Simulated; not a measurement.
The system is Cd.

```xyz
1
Lattice="-1.7843 1.7843 1.7843 1.7843 -1.7843 1.7843 1.7843 1.7843 -1.7843" Properties=species:S:1:pos:R:3 pbc="T T T"
Cd    0.0000    0.0000    0.0000
```

This isn't the form of Cd at room conditions, which is hcp.

- Program: an electronic-structure code
- Task: relaxation of cell and atoms
- Functional: BLYP
- Potentials or basis: SPMS NC
- Cutoff: 653 eV
- Density cutoff: 2612 eV
- k mesh: 12 × 12 × 12
- Occupations: tetrahedron
- Spin: no spin polarisation

At the start: pressure 6.4 GPa; volume 22.72 Å³/atom.

Task: How do energy, volume and symmetry change on relaxing?

Result: Over 5 steps the energy falls by 76.8 meV/atom and the volume is 28.99 Å³/atom (+27.6 %); space group Im-3m (No. 229, to 0.05 Å).

The path:
```tsv
step	energy change (eV)	largest force (eV/Å)	pressure (GPa)	volume (Å³)
1	0.0000	0.0000	6.39	22.72
2	-0.0286	0.0000	4.65	23.62
3	-0.0731	0.0000	1.31	26.66
4	-0.0773	0.0000	0.40	28.21
5	-0.0768	0.0000	0.08	28.99
```

Final structure:
```xyz
1
Lattice="-1.9353 1.9353 1.9353 1.9353 -1.9353 1.9353 1.9353 1.9353 -1.9353" Properties=species:S:1:pos:R:3 pbc="T T T"
Cd    0.0000    0.0000    0.0000
```

Caveat: the potentials were made for another functional, which shifts forces and pressure; the volume moved by over 15 %; with tetrahedron occupations forces and stress needn't match the slope of the energy; the thresholds are loose for stress.

The BLYP cell relaxation behind this needed 3.6 s (wall time) on 2 threads of Intel Xeon 6975P-C (Granite Rapids). The host was shared, so the time is rough. The program was a development build.
